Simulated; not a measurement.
Crystal: NiPS3.

```
Ni S P
1.0
     2.90977   -5.04202    0.00000
     2.90977    5.04202    0.00000
    -1.92633    0.00000    6.62143
Ni S P
2 6 2
Direct
  0.66687 0.33313 0.00000
  0.33313 0.66687 0.00000
  0.92371 0.57795 0.77077
  0.42205 0.07629 0.22923
  0.73048 0.73048 0.22935
  0.26952 0.26952 0.77065
  0.57795 0.92371 0.77077
  0.07629 0.42205 0.22923
  0.94479 0.94479 0.83512
  0.05521 0.05521 0.16488
```

The cell is a database's computed one.

Below is the output of the program for this cell. Logs are shortened: lines on timing, memory, paths and dates and some standing lists are left out, and cuts for length are marked.

```text
Warning: RAYON_NUM_THREADS=4 ignored (pool sized by the plan → 4); use --threads N
Engine: dft, aarch64-unknown-linux-gnu
Pseudopotentials: kind: paw
Pseudopotential: Ni, paw, valence charge 18, recommended cutoff 420 eV (normal), Ni.paw
Pseudopotential: S, paw, valence charge 6, recommended cutoff 420 eV (normal), S.paw
Pseudopotential: P, paw, valence charge 5, recommended cutoff 420 eV (normal), P.paw
Functional definition: PBEsol
  exchange = pbesol_x
  correlation = pbesol_c
Crystal: 10 atoms, lattice volume = 194.288 Å³
Basis set: ecut = 420 eV, 3777 PW (Γ), exchange–correlation on 80×80×96 points (8 copies of the dense FFT grid, shifted against one another)
Bands: 52, of which v1, the nominal top of the filled ones, is band 41 counted from 1 (40 counted from 0)
Symmetry: 4 space group operations
Space group: C2/m (ITA 12), of the structure as read, at distance tolerance 5.8e-5 Å
Magnetic group: BNS 12.58 (UNI 65), of the structure as read, at distance tolerance 5.8e-5 Å
k-points: 47 of 144
Non-local potential: Ni, projectors of the file, l = 0: 3, l = 1: 2, l = 2: 3, l = 3: 1
[... 51 lines left out ...]
  E_nonlocal   = 1523.024244
  E_hartree    = 5915.097623
  E_xc         = -864.268057
  E_vxc        = -859.658747  (∫ρ·V_xc dr)
  E_paw        = -7809.529558  (= ΣΔE_a)
  E_vpaw       = -1103.079696  (= ΣTr[D̂ρ^β])
  E_aug_tail   = 0.001033  (compensation charges beyond the density's cutoff)
  E_ewald      = -4788.396085
  E_core_change = 0.858466  (= ΣΔE_core)
  E_smearing   = -0.032510  (= −TS)
  E_closure    = -0.000000  (closes the sum)
  Σ components = -18401.876372   (vs F -18401.876372, Δ=0.00e0)
--- Forces (eV/Å), atoms counted from 1 ---
  atom   1  Ni    -0.00000000    -0.00293044     0.00000000
  atom   2  Ni     0.00000000     0.00293044    -0.00000000
  atom   3  S     -0.05727857    -0.10456141     0.24284516
  atom   4  S      0.05727857    -0.10456141    -0.24284516
  atom   5  S     -0.11257941    -0.00000000    -0.23080907
  atom   6  S      0.11257941     0.00000000     0.23080907
  atom   7  S     -0.05727857     0.10456141     0.24284516
  atom   8  S      0.05727857     0.10456141    -0.24284516
  atom   9  P     -0.00132191     0.00000000     0.20479345
  atom  10  P      0.00132191    -0.00000000    -0.20479345
  max |Σ_I F_I| component: 6.72e-18 eV/Å
--- Stress (GPa, compression-positive) ---
       -2.815963      -0.000000      -0.020115
       -0.000000      -2.857490      -0.000000
       -0.020115      -0.000000      -2.486013
  P = ⅓ Tr σ = -2.7198 GPa (-27.198 kbar)
--- Band table (eV; the first three rows and the last of 94) ---
  k-point 0 ↑: bands = ["-97.0616", "-97.0615", "-57.6656", "-57.6652", "-57.5575", "-57.5556", "-57.5539", "-57.5520", "-9.9154", "-8.4840", "-6.5593", "-6.5533", "-6.3300", "-6.3263", "-4.1860", "-2.1122", "-0.4461", "0.1696", "0.2245", "0.5447", "0.6309", "1.5331", "2.8477", "2.9027", "2.9362", "3.0195", "3.0410", "3.3304", "4.1202", "4.1456", "4.4322", "4.6212", "4.6245", "4.6501", "4.6552", "4.8993", "4.9159", "5.4338", "5.4517", "5.8961", "5.9787", "6.6646", "6.6836", "8.6277", "9.1376", "9.7804", "9.8924", "10.2388", "11.0170", "11.4846", "11.5141", "11.7262"]
  k-point 1 ↑: bands = ["-97.0616", "-97.0615", "-57.6656", "-57.6652", "-57.5575", "-57.5556", "-57.5539", "-57.5520", "-9.8919", "-8.5311", "-6.5593", "-6.5532", "-6.3301", "-6.3262", "-4.1477", "-2.1339", "-0.3142", "0.1921", "0.1956", "0.5889", "0.5947", "1.5330", "2.8239", "2.9089", "2.9104", "3.0037", "3.1039", "3.3314", "3.8818", "4.1205", "4.1305", "4.6200", "4.6223", "4.6449", "4.6510", "4.8998", "5.1582", "5.4287", "5.4368", "5.9361", "5.9537", "6.6806", "6.6899", "8.7127", "9.1707", "9.8862", "9.8918", "10.1308", "11.2453", "11.2624", "11.5753", "12.2265"]
  k-point 2 ↑: bands = ["-97.0616", "-97.0615", "-57.6656", "-57.6652", "-57.5575", "-57.5556", "-57.5539", "-57.5520", "-9.8671", "-8.5792", "-6.5592", "-6.5532", "-6.3304", "-6.3261", "-4.1099", "-2.1549", "-0.1638", "0.1631", "0.2267", "0.5532", "0.6270", "1.5330", "2.8461", "2.9134", "2.9359", "3.0024", "3.0419", "3.2441", "3.5530", "4.1274", "4.1516", "4.6186", "4.6239", "4.6395", "4.6456", "4.8993", "5.2678", "5.4175", "5.4215", "5.8764", "6.0056", "6.6779", "6.7168", "8.7811", "9.2008", "9.7230", "10.0251", "10.2239", "11.0223", "11.4406", "11.5201", "12.4443"]
  k-point 46 ↓: bands = ["-95.6087", "-95.6086", "-56.1997", "-56.1995", "-56.1654", "-56.1646", "-56.1644", "-56.1622", "-9.4370", "-8.1127", "-7.1918", "-6.5634", "-6.5578", "-6.3360", "-3.1417", "-1.7409", "0.1031", "0.5678", "0.8957", "1.2225", "1.7605", "2.2234", "2.9430", "3.0320", "3.2696", "3.4013", "3.4286", "3.5602", "3.9030", "4.1169", "4.4462", "4.7065", "4.7440", "5.1925", "5.3460", "5.4389", "5.8093", "5.8655", "5.9395", "6.8577", "7.0303", "7.6169", "7.6380", "9.0699", "9.3627", "9.8003", "10.3001", "10.3345", "10.6280", "11.4666", "12.0025", "12.2783"]
```

**Question.** What input gives this log?

**Answer.** Single point with PBEsol, collinear spin, ferromagnetic start. The files as run (others can give the same):

input.yaml
```yaml
crystal:
  lattice:
    - [2.909775, -5.042021, 0.0]
    - [2.909775, 5.042021, 0.0]
    - [-1.926332, 0.0, 6.62143]
  atoms:
    - { symbol: Ni, position: [0.666868, 0.333132, 0.0], spin: 1.0 }
    - { symbol: Ni, position: [0.333132, 0.666868, 0.0], spin: 1.0 }
    - { symbol: S, position: [0.923709, 0.577952, 0.770769] }
    - { symbol: S, position: [0.422048, 0.076291, 0.229231] }
    - { symbol: S, position: [0.730479, 0.730479, 0.229346] }
    - { symbol: S, position: [0.269521, 0.269521, 0.770654] }
    - { symbol: S, position: [0.577952, 0.923709, 0.770769] }
    - { symbol: S, position: [0.076291, 0.422048, 0.229231] }
    - { symbol: P, position: [0.944786, 0.944786, 0.835119] }
    - { symbol: P, position: [0.055214, 0.055214, 0.164881] }
hamiltonian:
  xc: pbesol
  pseudopotentials: { kind: paw }
magnetization:
  spin_polarized: true
kpoints:
  mp_grid: { grid: [6, 6, 4] }
scf:
  occupations: { method: fermi_dirac, width: 0.05 }
output:
  forces: true
  stress: true
  eigenvalues: true
```

Potentials or basis: built-in PAW.
Run with:
```console
$ dft run input.yaml --threads 4 --pin off --max-ram 11264MiB --backend cpu --events-out ev --progress --plain --runs-dir out
```

Caveat: the magnetic or orbital state may not be the lowest; this functional lacks dispersion, which binds the layers, so the pressure and a relaxed spacing across them are unreliable; the PAW data sets come from PBE, with cores solved anew for the run's functional, which leaves a small shift of forces and pressure.

Run time: the PBEsol single point behind this (10 atoms in its input) took 32 s (wall time) on 4 threads of Arm Neoverse V2, with a peak memory of 1 GiB. The host was shared with other jobs. The program was a development build.
